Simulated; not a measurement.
MnAu: equation of state with r2SCAN

The system is MnAu.

```xyz
2
Lattice="3.1887 0.0000 0.0000 0.0000 3.1887 0.0000 0.0000 0.0000 3.3099" Properties=species:S:1:pos:R:3 pbc="T T T"
Au    0.0000    0.0000    0.0000
Mn    1.5944    1.5944    1.6549
```

The cell comes from a database or a generator and needn't be the stable form of this composition.

```
Program             : unnamed code
Task                : equation of state
Functional          : r2SCAN
Potentials or basis : built-in PAW
Cutoff              : 500 eV
Density cutoff      : 2000 eV
k mesh              : 8 × 8 × 8
Occupations         : fermi-dirac, width 0.05 eV
Spin                : collinear spin, ferromagnetic start
Starting moments    : [0.0, 4.0] μB
```

The equilibrium volume is 16.59 Å³/atom, the bulk modulus at fixed shape and positions is 125 GPa and the pressure derivative of the bulk modulus is 5.5.

Energy against volume, from the lowest point:
| volume (Å³/atom) | energy (meV/atom) |
| --- | --- |
| 15.818 | 15.12 |
| 16.154 | 4.43 |
| 16.491 | 0.00 |
| 16.827 | 1.11 |
| 17.164 | 7.06 |
| 17.500 | 17.26 |
| 17.837 | 31.16 |

All runs of the series together: 78 s on 2 threads of AMD EPYC 7R43 64-Core Processor (Zen 3), on a shared host.

Caveat: the magnetic or orbital state may not be the lowest; the cell was scaled at fixed shape and fractional positions, which overstates the stiffness of a crystal with free parameters, most of all of layers and chains; the PAW data sets were made with another functional, which shifts forces and pressure a little. Spin-orbit coupling is left out, which matters for the levels of Au.
